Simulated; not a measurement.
**SrGaGeH: deformation potentials from a series**

```yaml
crystal:
  lattice:
    - [4.22210, 0.00000, 0.00000]
    - [-2.11105, 3.65645, 0.00000]
    - [0.00000, 0.00000, 4.96910]
  atoms:
    - { symbol: Sr, position: [0.00000, 0.00000, 0.00000] }
    - { symbol: Ga, position: [0.66667, 0.33333, 0.55850] }
    - { symbol: Ge, position: [0.33333, 0.66667, 0.44020] }
    - { symbol: H, position: [0.66667, 0.33333, 0.90560] }
```

Atom numbers follow the list: Sr1, Ga2, Ge3, H4.

The cell is COD entry 4124013, as deposited and not checked against the literature; nothing was relaxed.

Method: DFT, PBEsol, all-electron LAPW, scalar-relativistic.

Settings: a Γ-centred 8×8×6 k mesh, Fermi–Dirac smearing of 0.03 eV, basis error target 1 meV/atom, no spin polarisation.

The strain is applied along the Cartesian axes of the cell as listed (the other components stay zero). Fractional coordinates are held (clamped ions).

The valence-band top of this crystal doesn't lie at Γ but 0.63 eV above the top filled level there.

Only quantities that a quadratic follows smoothly over the whole series are listed; rougher ones are left out.

```tsv
εzz	direct gap at Γ (eV)
-0.0200	1.333
-0.0100	1.306
0.0000	1.281
0.0200	1.233
```

Task: Fit the series and give the slopes at zero strain.

Result: Least-squares fits y = p0 + p1 x + p2 x² to the rows give direct gap at Γ (eV): p1 = -2.5, p2 = 5.5.

Task: One run, at εzz = 0.0100, is withheld. Predict its row.

Result: The fits give 1.256; the run gave 1.256.

Cost: 5 timed runs behind this (inputs of 4 atoms) needed 53 s to 2.8 min of wall time each (median 54 s), on one thread of Arm Neoverse V2 or Intel Xeon 6975P-C (Granite Rapids). Launch command: `dft run input.yaml --threads 1 --pin off --max-ram 4096MiB --backend cpu --events-out ev --progress --plain --runs-dir out`. The hosts were shared, and the program was a development build.
